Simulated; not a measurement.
# BAs: clamped-ion strain scan

Level of theory: DFT PBE, scalar-relativistic, plane waves, PAW. Cutoff 420 eV, Γ-centred 10×10×10 k-points, Gaussian smearing of 0.05 eV. No spin polarisation. Energies are free energies at this smearing, counted from the undisturbed cell; pressure is positive in compression.

The undisturbed cell (relaxed at this level):

```
B As
1.0
     0.00000    2.40441    2.40441
     2.40441    0.00000    2.40441
     2.40441    2.40441    0.00000
B As
1 1
Direct
  0.00000 0.00000 0.00000
  0.75000 0.75000 0.75000
```

The cell is strained by ε times the Voigt pattern (0, 0, 0, 1, 0, 0) (xx, yy, zz, yz, xz, xy; engineering shear) with fractional coordinates fixed.

```tsv
ε	ΔE (meV/atom)
-0.1500	160.3
-0.0750	39.4
0.0000	0.0
0.0187	2.4
0.0375	9.8
0.0562	22.1
0.0937	61.7
0.1125	89.2
0.1312	121.9
```

Question: Predict the stress summed along the pattern (GPa, tension positive) at each point.

Answer:
| ε | stress summed along the pattern (GPa, tension positive) |
| --- | --- |
| -0.1500 | -24.75 |
| -0.0750 | -12.12 |
| 0.0000 | 0.00 |
| 0.0187 | 3.00 |
| 0.0375 | 6.03 |
| 0.0562 | 9.05 |
| 0.0937 | 15.21 |
| 0.1125 | 18.35 |
| 0.1312 | 21.53 |

Run times: 9 of the runs behind this (PBE single point; inputs of 2 atoms) took 1.1 to 4.3 s of wall time each (median 2.8 s), on one thread of Intel Xeon 6975P-C (Granite Rapids). Launch command: `dft run input.yaml --threads 1 --pin off --max-ram 2560MiB --backend cpu --events-out ev --progress --plain --runs-dir out`. The hosts were shared with other jobs. The program was a development build.
